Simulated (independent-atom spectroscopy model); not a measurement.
## Simulated characterisation of LaTe₂

Density 6.872 g/cm³ (from a cell in the Crystallography Open Database); formula mass 394 g/mol; mass fractions La 35.2 %, Te 64.8 %.

**Photon attenuation.** Computed as the mass-weighted sum of elemental attenuation coefficients from the Elam tables.

| hν (keV) | μ/ρ (cm²/g) | half-value layer (mm) | photo (%) | coherent (%) | incoherent (%) |
| --- | --- | --- | --- | --- | --- |
| 5 | 674.6 | 0.00150 | 99.3 | 0.7 | 0.0 |
| 20 | 26.15 | 0.0386 | 94.7 | 5.0 | 0.3 |
| 30 | 8.812 | 0.114 | 90.5 | 8.4 | 1.1 |
| 36.5 | 19.14 | 0.0527 | 96.6 | 2.9 | 0.5 |
| 40 | 22.46 | 0.0449 | 97.4 | 2.2 | 0.5 |
| 140.5 | 0.8332 | 1.21 | 80.6 | 7.1 | 12.3 |
| 150 | 0.7110 | 1.42 | 78.4 | 7.3 | 14.2 |
| 465 | 0.1031 | 9.78 | 24.0 | 6.0 | 70.0 |
| 661.7 | 0.07610 | 13.3 | 13.8 | 4.1 | 82.1 |

**Electron-excited X-ray lines.** Simulated for a thin foil from relativistic binary-encounter-Bethe cross sections with tabulated yields, Coster-Kronig feeding and branching; no absorption or detector response. Only a fixed set of main lines is modelled (Kα, Kβ; from Sc Lℓ, Lη, Lα, Lβ1-4,6,15, Lγ1-3; from Gd Mα and Mβ, which are rough), and Siegbahn partners within 80 eV are merged at their weighted mean. Lines under 0.5 % are left out.

Conditions: 120 keV beam, spectrum up to 20 keV.

Peaks as energy (keV) (assignment, relative intensity): 3.335 (Te Lℓ, 3.8), 3.606 (Te Lη, 1.3), 3.768 (Te Lα1,2, 100.0), 4.029 (Te Lβ1, 45.0), 4.101 (Te Lβ3,4, 18.4), 4.121 (La Lℓ, 1.9), 4.173 (Te Lβ6, 0.79), 4.302 (Te Lβ2,15, 13.3), 4.529 (La Lη, 0.61), 4.572 (Te Lγ1, 6.1), 4.649 (La Lα1,2, 50.0), 4.829 (Te Lγ2,3, 3.8), 5.042 (La Lβ1, 22.1), 5.062 (La Lβ4, 3.4), 5.143 (La Lβ3, 5.2), 5.384 (La Lβ2,15, 8.2), 5.792 (La Lγ1, 3.7), 6.069 (La Lγ2,3, 2.0).

**X-ray fluorescence.** Calculated with the Sherman equation for a thick sample under monochromatic light: primary fluorescence only, ideal detector. Only a fixed set of main lines is modelled (Kα, Kβ; from Sc Lℓ, Lη, Lα, Lβ1-4,6,15, Lγ1-3; from Gd Mα and Mβ, which are rough), and Siegbahn partners within 80 eV are merged at their weighted mean. Lines under 1 keV or 0.3 % are left out.

Conditions: 40 keV photons, incidence 45°, take-off 45° from the surface.

```
energy (keV)  assignment  relative intensity  depth (μm)
       3.768    Te Lα1,2                0.69         2.3
       4.029      Te Lβ1                0.42         2.6
       4.649    La Lα1,2                0.38         1.4
      27.202      Te Kα2                53.3          30
      27.472      Te Kα1               100.0          31
      30.978    Te Kβ1,3                31.5          34
      31.704      Te Kβ2                 6.3          34
      33.034      La Kα2                26.4          22
      33.442      La Kα1                49.3          22
      37.720      La Kβ3                 5.8          26
      37.801      La Kβ1                11.2          26
      38.728      La Kβ2                 3.8          26
```

The depth is the 1/e sampling depth of each line in this geometry.
